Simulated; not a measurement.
# InTe under pressure

Computed with DFT PBE, scalar-relativistic, plane waves, PAW. (420 eV cutoff, 12×12×12 k-mesh, Gaussian smearing of 0.10 eV, no spin polarisation)

Starting point, cell and atoms relaxed:

```
CELL_PARAMETERS angstrom
3.88313 0.00000 0.00000
0.00000 3.88313 0.00000
0.00000 0.00000 3.88313
ATOMIC_POSITIONS crystal
In 0.00000 0.00000 0.00000
Te 0.50000 0.50000 0.50000
```

Cell and atoms are relaxed at each pressure within the symmetry of the start, at zero temperature, so transitions that lower the symmetry aren't seen. The k-mesh given is that at zero pressure and may differ at others. a, b and c are the lengths of the cell vectors above. ΔH is E + PV over the energy at zero pressure.

A cell with an odd number of electrons and no spin polarisation is a metal by construction and may be lower with spin.

| P (GPa) | V (Å³/atom) | V/V0 | a (Å) | b (Å) | c (Å) | ΔH (eV/atom) |
| --- | --- | --- | --- | --- | --- | --- |
| -1 | 30.16 | 1.030 | 3.922 | 3.922 | 3.922 | -0.185 |
| 0 | 29.28 | 1.000 | 3.883 | 3.883 | 3.883 | 0.000 |
| 1 | 28.58 | 0.976 | 3.852 | 3.852 | 3.852 | 0.181 |
| 4 | 26.86 | 0.918 | 3.773 | 3.773 | 3.773 | 0.698 |
| 12 | 23.92 | 0.817 | 3.630 | 3.630 | 3.630 | 1.957 |
| 25 | 21.36 | 0.730 | 3.496 | 3.496 | 3.496 | 3.783 |
| 50 | 18.73 | 0.640 | 3.346 | 3.346 | 3.346 | 6.891 |
| 90 | 16.43 | 0.561 | 3.203 | 3.203 | 3.203 | 11.243 |

Timing: 8 of the runs behind this (inputs of 2 atoms) took 14 to 31 s of wall time each (median 23 s), on one thread of Arm Neoverse V2 (where recorded). Of these: PBE cell relaxation, 14 s. Some hosts were shared, so the times are rough. The program was a development build.
